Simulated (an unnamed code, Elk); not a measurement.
## Where the states of HgSe lie

Space group F-43m (No. 216). a = 6.072 Å, b = 6.072 Å, c = 6.072 Å, α = 90.00°, β = 90.00°, γ = 90.00°
```json
{"atom": "Hg", "site": "4a", "symmetry": "-43m", "x": "0.0000", "y": "0.0000", "z": "0.0000"}
{"atom": "Se", "site": "4c", "symmetry": "-43m", "x": "0.2500", "y": "0.2500", "z": "0.2500"}
```

The runs use the primitive cell with vectors (0.000, 3.036, 3.036), (3.036, 0.000, 3.036), (3.036, 3.036, 0.000) Å, to which the k mesh refers.

The cell is COD entry 1538962, as deposited and not checked against the literature; nothing was relaxed.

No spin–orbit coupling, which matters for the heavy atoms here.

Method: Elk 11.2.3 with local patches, DFT, PBE, all-electron APW+lo, Dirac cores, scalar-relativistic bands.

The runs use a Γ-centred 8×8×8 k mesh, Fermi–Dirac smearing of 0.0136 eV, R·Kmax = 8 on the mean sphere radius, lmax = 10, no spin polarisation; the unnamed code's LAPW agrees with Elk's plain run of this crystal in finding no gap (where the two part, Elk's levels and gaps are left out).

Which of the resolved shells contributes most within 0.3 eV of the Fermi level?

Se p, with 46 % of all states there; Hg d follows with 16 %.

Where is the centre of the filled Hg d states between -15 eV and the top of the filled states?

-6.37 eV from the Fermi level.

Tabulate the density of states.

States per eV and cell, averaged over 0.4 eV, from -5.9 to 3.9 eV, with energies (bin centres) from the Fermi level; empty bins are left out. The partial columns, the largest 4 alone, are parts inside the muffin-tin spheres by angular momentum, or the part between the spheres (interstitial), summed over atoms of an element.
```
E (eV)  total  interstitial  Se p  Hg d  Hg s
  -5.8   0.82          0.09  0.02  0.66  0.03
  -5.4   0.67          0.26  0.12  0.12  0.15
  -5.0   1.75          0.65  0.29  0.35  0.39
  -4.7   0.95          0.33  0.15  0.22  0.20
  -4.3   0.58          0.20  0.09  0.14  0.12
  -3.9   0.41          0.14  0.06  0.09  0.08
  -3.5   0.29          0.10  0.05  0.06  0.06
  -3.1   0.36          0.15  0.08  0.06  0.04
  -2.7   1.26          0.60  0.38  0.13  0.04
  -2.3   1.79          0.83  0.59  0.19  0.04
  -2.0   2.05          0.90  0.73  0.23  0.03
  -1.6   2.02          0.85  0.77  0.24  0.02
  -1.2   1.79          0.71  0.72  0.23  0.01
  -0.8   1.09          0.41  0.46  0.15  0.00
  -0.4   0.46          0.16  0.20  0.07  0.00
   0.0   0.09          0.03  0.04  0.01  0.00
   0.4   0.01          0.01  0.00  0.00  0.00
   0.7   0.07          0.03  0.02  0.00  0.01
   1.1   0.20          0.08  0.05  0.01  0.04
   1.5   0.50          0.21  0.11  0.01  0.11
   1.9   0.75          0.31  0.17  0.01  0.16
   2.3   0.89          0.37  0.21  0.02  0.20
   2.7   1.32          0.55  0.32  0.03  0.30
   3.1   1.22          0.52  0.30  0.04  0.28
   3.4   0.47          0.25  0.08  0.02  0.07
   3.8   0.42          0.28  0.03  0.02  0.01
```

Wall time of the runs with 2 atoms in the input: unnamed code, 40 s on one thread (processor not recorded). Some hosts were shared with other jobs. The unnamed code was a development build.
